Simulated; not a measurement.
Runs of the program on GaN. It takes space group P6_3mc (No. 186, hexagonal). The conventional cell has a = 3.180 Å, b = 3.180 Å, c = 5.166 Å, α = 90.00°, β = 90.00°, γ = 120.00°. Ga (site symmetry 3m) is surrounded by 4 N at 1.94 to 1.95 Å. N (site symmetry 3m) is surrounded by 4 Ga at 1.94 to 1.95 Å.

```tsv
task	level	cutoff (eV)	basis error allowed	gap on the mesh (eV)	pressure (GPa)	largest force (eV/Å)
band structure	LDA	396	0.002 eV/atom	1.98	-4.3	0.13
band structure	r2SCAN	395	0.002 eV/atom	(b)	(a)	0.14
band structure	PBEsol	395	0.002 eV/atom	1.92	1.0	0.13
single point	PBE	428	0.001 eV/atom	1.98	7.2	0.14
```

Alike in all rows: potentials or basis all-electron LAPW, scalar-relativistic; no spin polarisation; cell as given; k mesh 10 × 10 × 5; smearing fermi-dirac 0.05 eV.

**Question.** Estimate the missing entries.

**Answer.** (a) 1.2; (b) 2.40.

Caveats: an odd mesh through Γ misses points on the zone boundary, where band edges often lie (some runs).

A k mesh can miss the band edges, and the runs leave out spin-orbit coupling on Ga.

Not every run made on this cell is shown here.

Wall-clock times with 4 atoms in the input: LDA band structure, 12 s; PBEsol band structure, 12 s; r2SCAN band structure, 14 s; PBE single point, 50 s. They ran on 2 threads of AMD EPYC 7R43 (Zen 3) or Intel Xeon 6975P-C (Granite Rapids). Each time covers all that its run computed. The hosts were shared, and the program was a development build.
